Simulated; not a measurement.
A first try at an all-electron equation of state of MgO, space group Fm-3m, using the DFT code, driven from Python.

`run_eos_lapw.py`
```python
"""All-electron equation of state of MgO."""

import dft as az
from ase.eos import EquationOfState
from ase.units import GPa
import numpy as np

vectors0 = np.array([
    [0.0, 2.1085, 2.1085],
    [2.1085, 0.0, 2.1085],
    [2.1085, 2.1085, 0.0],
])
sites = [
    ("Mg", (0.0, 0.0, 0.0)),
    ("O", (0.5, 0.5, 0.5)),
]


def build(cell):
    crystal = az.Crystal(lattice=az.Lattice.of(cell))
    for symbol, position in sites:
        crystal = crystal.atom(symbol, position)
    return crystal

volumes, energies = [], []
for scale in np.linspace(0.94, 1.06, 5):
    cell = vectors0 * scale ** (1 / 3)
    calculation = (
        build(cell).calculation()
        .occupations("fixed")
        .functional("PBEsol")
        .kpoints(mesh=(8, 8, 8))
        .relax()
        .elastic("clamped_ion")
        .pseudopotentials("all_electron", lapw=True)
    )
    summary = calculation.run().report
    volumes.append(abs(np.linalg.det(cell)) / len(sites))
    energies.append(summary["free_energy_ev"] / len(sites))
    print(f"{scale:.3f} {volumes[-1]:9.4f} A^3/atom {energies[-1]:16.5f} eV/atom  (estimated basis error {1000 * summary['lapw_basis_errors']['total_ev_per_atom']:.2f} meV/atom)")
v0, e0, bulk = EquationOfState(volumes, energies, eos="birchmurnaghan").fit()
print(f"V0 = {v0:.4f} A^3/atom, B0 = {bulk / GPa:.1f} GPa")
```

```console
$ python run_eos_lapw.py
Traceback (most recent call last):
  File "run_eos_lapw.py", line 34, in <module>
    .elastic("clamped_ion")
     ~~~~~~~^^^^^^^^^^^^^^^
  ...
dft.errors.InputError: .elastic: this is already a relax run, and a run has one kind. Branch from the calculation before .relax(…) to get a elastic run with the same settings
```
(Library frames cut from the traceback.)

Why does it end like this?

The fault: two kinds of run are asked of one calculation. The correction:

```diff
--- before
+++ after
@@ -31,5 +31,3 @@
         .functional("PBEsol")
-        .kpoints(mesh=(8, 8, 8))
-        .relax()
-        .elastic("clamped_ion")
+        .kpoints(8, 8, 8)
         .pseudopotentials("all_electron", lapw=True)
```

After the fix:

```console
$ python run_eos_lapw.py
0.940    8.8115 A^3/atom      -3742.19025 eV/atom  (estimated basis error 0.10 meV/atom)
0.970    9.0927 A^3/atom      -3742.20377 eV/atom  (estimated basis error 0.10 meV/atom)
1.000    9.3739 A^3/atom      -3742.20768 eV/atom  (estimated basis error 0.10 meV/atom)
1.030    9.6551 A^3/atom      -3742.20333 eV/atom  (estimated basis error 0.10 meV/atom)
1.060    9.9363 A^3/atom      -3742.19190 eV/atom  (estimated basis error 0.10 meV/atom)
V0 = 9.3593 A^3/atom, B0 = 157.3 GPa
```

What to keep in mind:
- All-electron totals depend on functional, relativistic treatment and basis; only differences at equal settings carry meaning.
- Of the deposited cell: the entry's cell lengths or inner coordinates differ somewhat from later room-temperature determinations.
- The structure is a deposited one; some such entries were measured under pressure or heat, so a shift against it needn't be the functional's error alone.
- Timing: 18 s on 1 thread of Intel(R) Xeon(R) Processor @ 2.30GHz, with other jobs on the host, peak memory 0.41 GiB.
